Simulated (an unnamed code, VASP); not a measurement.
This is a calculation of GaSe for VASP 6.6.1.

The input INCAR:

```
ALGO = Normal
EDIFF = 1E-7
ENCUT = 520
GGA = PE
ISIF = 2
ISMEAR = -1
LASPH = T
LCHARG = F
LREAL = F
LWAVE = F
NBANDS = 27
NELM = 80
PREC = Accurate
SIGMA = 0.05
```

The input KPOINTS:

```
k-points
0
Gamma
  8 8 8
```

The input POSCAR:

```
GaSe
1.0
    1.8615859190      1.0747871314      8.5870531451
   -1.8615859190      1.0747871314      8.5870531451
    0.0000000000     -2.1495742629      8.5870531451
Se Ga
2 2
Direct
    0.5759746700      0.5759746700      0.5759746700
    0.7576723700      0.7576723700      0.7576723700
    0.9535395200      0.9535395200      0.9535395200
    0.0468134400      0.0468134400      0.0468134400
```

Potentials or basis: VASP PAW PBE potentials, release 64 (Se, Ga_d).

Command:

```console
$ cat potpaw_PBE.64/Se/POTCAR potpaw_PBE.64/Ga_d/POTCAR > POTCAR
$ mpirun -np 1 vasp_std > vasp.out
```

**Question.** Set up the same calculation for the unnamed code. Potentials there: unnamed-code PAW.

**Answer.** As run (the cutoff follows the program's own potentials):

input.yaml

```yaml
crystal:
  lattice:
    - [1.861585919, 1.0747871314, 8.5870531451]
    - [-1.861585919, 1.0747871314, 8.5870531451]
    - [0.0, -2.1495742629, 8.5870531451]
  atoms:
    - { symbol: Se, position: [0.57597467, 0.57597467, 0.57597467] }
    - { symbol: Se, position: [0.75767237, 0.75767237, 0.75767237] }
    - { symbol: Ga, position: [0.95353952, 0.95353952, 0.95353952] }
    - { symbol: Ga, position: [0.04681344, 0.04681344, 0.04681344] }
hamiltonian:
  xc: pbe
  pseudopotentials: { kind: paw }
kpoints:
  mp_grid: { grid: [8, 8, 8] }
scf:
  occupations: { method: fermi_dirac, width: 0.05 }
output:
  forces: true
  stress: true
  eigenvalues: true
```

Potentials or basis: unnamed-code PAW.

Run with:

```sh
$ dft run input.yaml --threads 2 --pin off --max-ram 5120MiB --backend cpu --events-out ev --progress --plain --runs-dir out
```

Both were run:

|  | VASP | unnamed code | unnamed code less VASP |
| --- | --- | --- | --- |
| gap on the k mesh at the Fermi level (eV) | 1.51 | 1.52 | +0.014 |
| least direct gap on the mesh (eV) | 1.51 | 1.52 | +0.014 |
| pressure (GPa) | 4.5 | 4.4 | -0.14 |
| largest component of the traceless stress (GPa) | 0.22 | 0.21 | -0.009 |
| rms of the force components (eV/Å) | 0.276 | 0.262 | -0.0140 |

Atom by atom the forces differ by 0.015 eV/Å (rms over components). The two sets of potentials don't hold the same shells in valence.

A k mesh can miss the band edges.

Cost of the runs:

- unnamed code: 10 s of wall time on 2 threads of an Intel Xeon at 2.7 GHz, started by `dft run input.yaml --threads 2 --pin off --max-ram 5120MiB --backend cpu --events-out ev --progress --plain --runs-dir out`.

Each run was timed once on a host shared with other jobs, which can slow it. A run may also have computed things that aren't shown. The unnamed code was a development build. These times show the scale of the cost.
